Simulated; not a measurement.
Calculated quadrupolar parameters for SnS under strain

The cell is an entry of the Crystallography Open Database (COD), relaxed with PBE at fixed cell and then changed (z stretched by 2 %, ions relaxed).

```cif
data_structure
_symmetry_space_group_name_H-M 'P 1'
_symmetry_Int_Tables_number 1
_cell_length_a 11.3200
_cell_length_b 4.0500
_cell_length_c 4.3268
_cell_angle_alpha 90.000
_cell_angle_beta 90.000
_cell_angle_gamma 90.000
_cell_volume 198.37
loop_
_atom_site_label
_atom_site_type_symbol
_atom_site_fract_x
_atom_site_fract_y
_atom_site_fract_z
_atom_site_occupancy
Sn1 Sn 0.12046 0.25000 0.11906 1
Sn2 Sn 0.37954 0.75000 0.61906 1
Sn3 Sn 0.62046 0.25000 0.38094 1
Sn4 Sn 0.87954 0.75000 0.88094 1
S5 S 0.85147 0.25000 0.47674 1
S6 S 0.64853 0.75000 0.97674 1
S7 S 0.35147 0.25000 0.02326 1
S8 S 0.14853 0.75000 0.52326 1
```

Sites (sets of like atoms) are named by element and the number of their first atom in this list.

The numbers come from a DFT calculation (PBE, plane waves and PAW, scalar-relativistic, 420 eV cutoff, Γ-centred 4×11×10 k-points, Fermi–Dirac smearing 0.02 eV).

V_zz is the principal component of the electric field gradient with the largest magnitude, η = (V_xx − V_yy)/V_zz and C_Q = eQV_zz/h.

S-33: I = 3/2, Q = -69.40 mb. Q values from Pyykkö, Mol. Phys. 116, 1328 (2018).

```
site  atoms (order as listed)                               first shell  V_xx, V_yy, V_zz (10²¹ V/m²)     η  C_Q (MHz)
  Sn               1, 2, 3, 4    3 S at 2.65–2.69 Å; also 2 S at 3.29 Å            3.96, 7.32, -11.28  0.30          –
   S               5, 6, 7, 8  3 Sn at 2.65–2.69 Å; also 2 Sn at 3.29 Å             1.51, 1.74, -3.25  0.07       5.46
```

At S V_zz stands upright on the plane through its three neighbours (within 12°).

Sn has no stable isotope with a ground-state quadrupole moment in the table, so no C_Q is given.

Without spin–orbit coupling (the program notes it for Sn) the gradients can shift by some per cent, and by up to a factor of two, as the program warns.

The relaxation (5 steps) took 3.2 min of wall time (3.2 min of CPU time) and 1.1 GiB at its peak, on 1 thread of Intel Xeon Platinum 8488C (Sapphire Rapids) (x86_64; 16 cores open to the job, memory cap 3.0 GiB, no GPU), a shared host with a load of 0.6 a core.
